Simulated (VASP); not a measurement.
MgSiP2:

```
P Si Mg
1.0
    -2.86050    2.86050    5.04750
     2.86050   -2.86050    5.04750
     2.86050    2.86050   -5.04750
P Si Mg
4 2 2
Direct
  0.14500 0.62500 0.02000
  0.87500 0.85500 0.48000
  0.60500 0.12500 0.98000
  0.37500 0.39500 0.52000
  0.75000 0.25000 0.50000
  0.00000 0.00000 0.00000
  0.25000 0.75000 0.50000
  0.50000 0.50000 0.00000
```

Program: VASP 6.6.1. Alike in all runs: task band structure; no spin polarisation; cell as given; k mesh 8 × 8 × 8; cutoff (eV) 520; smearing gaussian 0.02 eV.

Problem. Order these runs on this cell by their band gap on the k mesh, lowest first.
A. level LDA; potentials or basis VASP PAW LDA potentials, release 64 (P, Si, Mg)
B. level TB-mBJ; potentials or basis VASP PAW PBE potentials, release 64 (P, Si, Mg)
C. level r2SCAN; potentials or basis VASP PAW PBE potentials, release 64 (P, Si, Mg)

Solution. A (0.60 eV), C (0.95 eV), B (1.35 eV).

Caveats: forces of over 1 eV/Å show positions far from the minimum, so gaps and moduli don't describe the material at rest (some runs).

Runs at the PBE level aren't shown here.

Wall-clock times with 8 atoms in the input: LDA band structure, 6.5 min; TB-mBJ band structure, 13 min; r2SCAN band structure, 23 min. They ran on 2 MPI ranks of Intel Xeon Platinum 8375C (Ice Lake). Launch command: `mpirun -np 2 vasp_std > vasp.out`. Each time covers all that its run computed. The hosts were shared with other jobs, which can slow a run.
